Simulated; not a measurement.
## MgBr2 under changes of volume

One of the cells (26.232 Å³/atom); the others are scaled copies at fixed shape and fractional positions:

```
CELL_PARAMETERS angstrom
3.81000 0.00000 0.00000
-1.90500 3.29956 0.00000
0.00000 0.00000 6.26000
ATOMIC_POSITIONS crystal
Br 0.66667 0.33333 0.75000
Br 0.33333 0.66667 0.25000
Mg 0.00000 0.00000 0.00000
```

```yaml
Program: an electronic-structure code
Functional: LDA
Potentials_or_basis: all-electron LAPW, scalar-relativistic
Cutoff: 175 eV (chosen from the basis error)
Basis_error_allowed: 0.002 eV/atom
k_mesh: 8 × 8 × 5
Occupations: fermi-dirac, width 0.05 eV
Spin: no spin polarisation
```

| volume (Å³/atom) | energy over the lowest point (meV/atom) | pressure (GPa) | gap on the mesh (eV) | largest force (eV/Å) |
| --- | --- | --- | --- | --- |
| 24.658 | 0.00 | -0.2 | 4.21 | 0.197 |
| 25.183 | 2.19 | -1.1 | 4.11 | 0.303 |
| 25.707 | 7.15 | -1.9 | 4.02 | 0.401 |
| 26.232 | 14.62 | -2.6 | 3.94 | 0.492 |
| 26.757 | ? | ? | ? | ? |
| 27.281 | 35.94 | -3.8 | 3.78 | 0.655 |
| 27.806 | 49.34 | -4.3 | 3.70 | 0.728 |

What does the run at 26.757 Å³/atom give?

Energy over the lowest point 24.29 meV/atom; pressure -3.3 GPa; gap on the mesh 3.85 eV; largest force 0.577 eV/Å.

Worked out: A Birch-Murnaghan fit of order 3 (a polynomial in V^(-2/3)) to the other rows has its minimum at 24.55 Å³/atom, just outside them, with B0 = V·E''(V) = 46 GPa and B' = 4.5 at fixed shape and positions, which overstates the stiffness. It gives 24.31 meV/atom at 26.757 Å³/atom, against the run's 24.29, and -dE/dV = -3.3 GPa, against -3.3. A straight line through the other rows of the gap, of slope -4.2 eV per unit of ln V (its deformation potential), gives 3.86 eV, against the run's 3.85.

Energies are extrapolated to zero smearing.

Caveats: an odd mesh through Γ misses points on the zone boundary, where band edges often lie; the cell's inner coordinates are idealised or old, which leaves forces on the atoms. Spin-orbit coupling on Br is left out.

Cost: 7 timed runs behind this (LDA single point; inputs of 3 atoms) took 13 to 15 s of wall time each (median 15 s), on 2 threads of Intel Xeon at 2.5 GHz (Skylake/Cascade Lake). Launch command: `dft run input.yaml --threads 2 --pin off --max-ram 8192MiB --backend cpu --events-out ev --progress --plain --runs-dir out`. The hosts were shared, and the program was a development build.
